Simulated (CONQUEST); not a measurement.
TePb under changes of volume

One of the cells (33.730 Å³/atom); the others are scaled copies at fixed shape and fractional positions:

```
Pb Te
1.0
     4.56932    0.00000    0.00000
     0.00000    4.56932    0.00000
     0.00000    0.00000    6.46200
Pb Te
2 2
Direct
  0.00000 0.00000 0.00000
  0.50000 0.50000 0.50000
  0.00000 0.00000 0.50000
  0.50000 0.50000 0.00000
```

| Item | Value |
| --- | --- |
| Program | CONQUEST 1.3 |
| Functional | PBE |
| Potentials or basis | PseudoDojo NC PBE, DZ, grid of 48 × 48 × 64 points |
| k mesh | 6 × 6 × 4 |
| Occupations | fermi-dirac, width 0.05 eV |
| Spin | no spin polarisation |

```csv
volume (Å³/atom),energy over the lowest point (meV/atom),pressure (GPa),gap on the mesh (eV)
31.706,96.82,7.5,0.72
32.380,68.29,6.0,0.76
33.055,45.82,4.7,0.81
33.730,27.90,3.8,0.84
34.404,?,?,?
35.079,5.31,1.6,0.91
35.753,0.00,0.9,0.94
```

Q: What does the run at 34.404 Å³/atom give?

A: Energy over the lowest point 14.32 meV/atom; pressure 2.7 GPa; gap on the mesh 0.88 eV.

Worked out: A Birch-Murnaghan fit of order 3 (a polynomial in V^(-2/3)) to the other rows has its minimum at 36.54 Å³/atom, just outside them, with B0 = V·E''(V) = 39 GPa and B' = 4.2. It gives 14.60 meV/atom at 34.404 Å³/atom, against the run's 14.32, and -dE/dV = 2.7 GPa, against 2.7. A parabola through the other rows of the gap, of slope 1.72 eV per unit of ln V there, gives 0.88 eV, against the run's 0.88.

Energies are extrapolated to zero smearing.

Caveats: the atomic basis is small; spin-orbit coupling is left out, which as a rule narrows the gap of such compounds by several tenths of an eV; the basis of atomic orbitals isn't converged, which shifts pressures, moduli and gaps; the run breaks the cell's symmetry a little (some runs).

A mesh can miss the band edges.

Timing: 7 timed runs behind this (PBE equation of state) took 21 to 24 s of wall time each (median 23 s), on one thread of Intel Xeon 6975P-C (Granite Rapids). Launch command: `Conquest`. The hosts were shared, so the times are rough.
